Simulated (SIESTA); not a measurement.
Crystal: Ta2O5.

```
Ta O
1.0
     3.40078    0.00000    0.00000
    -0.00806    3.86025    0.00000
    -0.69986   -0.10829    8.18171
Ta O
2 5
Direct
  0.51129 0.99623 0.53826
  0.90726 0.00856 0.98015
  0.58029 0.00034 0.77399
  0.98289 0.98619 0.43012
  0.47247 0.00858 0.10143
  0.49368 0.49348 0.54791
  0.99212 0.50661 0.95813
```

The cell comes from a database or a generator and needn't be the stable form of this composition.

Base run:

| Quantity | Value |
| --- | --- |
| Program | SIESTA 5.4.2 |
| Functional | PBEsol |
| Potentials or basis | PseudoDojo 0.4 standard (PBEsol files) |
| Basis | DZP (energy shift 0.003 Ry; two zetas on semicore shells) |
| Grid cutoff | 800 Ry |
| Energy shift | 0.003 Ry |
| k mesh | 8 × 7 × 4 |
| Occupations | fermi-dirac, width 0.05 eV |
| Spin | no spin polarisation |

Its results: band gap on the k mesh 2.28 eV, indirect (least direct gap 2.62 eV); pressure -2.4 GPa; largest force 0.426 eV/Å.

Question: The run is repeated on the same cell with these changes: functional from PBEsol to LDA; potentials or basis from PseudoDojo 0.4 standard (PBEsol files) to PseudoDojo 0.4 standard (LDA files). What comes out?

Answer: Band gap on the k mesh 2.24 eV, indirect (least direct gap 2.57 eV); pressure -7.0 GPa; largest force 0.433 eV/Å.

Caveats: short orbitals over semicore shells can move pressures by several GPa; spin-orbit coupling is left out, which moves the levels of the heavy elements; the basis of atomic orbitals isn't converged, which shifts pressures, moduli and gaps.

Wall-clock times with 7 atoms in the input: LDA band structure, 5.2 min; PBEsol band structure, 5.3 min. They ran on one thread of Intel Xeon at 2.5 GHz (Skylake/Cascade Lake). Launch command of the longer: `siesta Ta2O5.fdf > Ta2O5.out 2>&1`. The times give a sense of scale, and aren't a controlled comparison. The hosts were shared with other jobs, which can slow a run.
